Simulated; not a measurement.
Runs of the program on Si. It takes space group I4_1/amd (No. 141, tetragonal). The conventional cell has a = 4.743 Å, b = 4.743 Å, c = 2.659 Å, α = 90.00°, β = 90.00°, γ = 90.00°. Si (site symmetry -4m2) is surrounded by 6 Si at 2.46 to 2.66 Å. This isn't the form of Si at room conditions, which is diamond.

```csv
task,level,cell,points for each segment of the path,gap on the mesh (eV),pressure (GPa),relaxed volume (Å³/atom)
band structure,HSE03,as given,4,none,1.4,-
relaxation of cell and atoms,HSE06,relaxed,-,none,0.0,14.99
single point,PBEsol0,as given,-,none,-0.8,-
single point,HF,as given,-,none,(b),-
relaxation of cell and atoms,HF,relaxed,-,none,0.0,(a)
```

Alike in all rows: potentials or basis built-in PAW; no spin polarisation; k mesh 6 × 6 × 6; cutoff (eV) 420; smearing fermi-dirac 0.05 eV; the mesh is coarse, so values aren't converged.

Q: Fill in the values left out.

A: (a) 15.92; (b) 8.7.

Caveats: all runs use coarse meshes; the PAW data sets come from PBE, with cores solved anew for the run's functional, which leaves a small shift of forces and pressure; the thresholds are loose for stress (some runs); the plane-wave basis is chosen anew once the cell has moved, so the energies of steps on either side of that aren't comparable (some runs).

A gap of «none» marks a metal or a gap under the smearing width.

Wall time of the runs with 2 atoms in the input: HF single point, 14 s; PBEsol0 single point, 30 s; HSE03 band structure, 38 s; HF cell relaxation, 41 s; HSE06 cell relaxation, 71 s. They ran on one NVIDIA H100 GPU, with 2 threads of AMD EPYC 7R13 (Zen 3). The times give a sense of scale, and aren't a controlled comparison. The hosts were shared, and the program was a development build.
